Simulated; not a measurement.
The system is SrCu2As2.

```
Sr As Cu
1.0
    -2.09277    2.09277    5.41093
     2.09277   -2.09277    5.41093
     2.09277    2.09277   -5.41093
Sr As Cu
1 2 2
Direct
  0.00000 0.00000 0.00000
  0.37027 0.37027 0.00000
  0.62973 0.62973 0.00000
  0.75000 0.25000 0.50000
  0.25000 0.75000 0.50000
```

The cell is a database's computed one.

| Item | Value |
| --- | --- |
| Program | unnamed code |
| Task | relaxation of cell and atoms |
| Functional | revPBE |
| Dispersion | D3(BJ) |
| Potentials or basis | built-in PAW |
| Cutoff | 420 eV (not typed: the program's choice for these potentials) |
| k mesh | 7 × 7 × 7 |
| Occupations | fermi-dirac, width 0.05 eV |
| Spin | no spin polarisation |

At the start: volume 18.96 Å³/atom.

Task: How do energy, volume and symmetry change on relaxing?

Result: It ends after 7 steps and the volume is 18.01 Å³/atom (-5.0 %); space group I4/mmm (No. 139, to 0.05 Å).

Step by step:
```tsv
step	energy change (eV)	largest force (eV/Å)	volume (Å³)
1	0.0000	0.2067	94.79
2	-0.0640	0.1821	89.47
3	-0.0676	0.0355	90.23
4	-0.0682	0.0025	90.09
5	-0.0684	0.0079	90.03
6	-0.0684	0.0022	90.05
7	-0.0668	0.0023	90.05
```

Final structure:
```yaml
crystal:
  lattice:
    - [-2.04326, 2.04326, 5.39236]
    - [2.04326, -2.04326, 5.39236]
    - [2.04326, 2.04326, -5.39236]
  atoms:
    - { symbol: Sr, position: [0.00000, 0.00000, 0.00000] }
    - { symbol: As, position: [0.37421, 0.37421, 0.00000] }
    - { symbol: As, position: [0.62579, 0.62579, 0.00000] }
    - { symbol: Cu, position: [0.75000, 0.25000, 0.50000] }
    - { symbol: Cu, position: [0.25000, 0.75000, 0.50000] }
```

Caveat: the plane-wave basis is chosen anew once the cell has moved, so the energies of steps on either side of that aren't comparable; pairwise dispersion overbinds metals, which lowers pressure and volume; the PAW data sets come from PBE, with cores solved anew for the run's functional, which leaves a small shift of forces and pressure.

Timing: the revPBE+D3(BJ) cell relaxation behind this (5 atoms in its input) took 50 s (wall time) on 2 threads of Arm Neoverse V1, with a peak memory of 0.49 GiB. The command was `dft run input.yaml --threads 2 --pin off --max-ram 5632MiB --backend cpu --events-out ev --progress --plain --runs-dir out`. The host was shared with other jobs. The program was a development build.
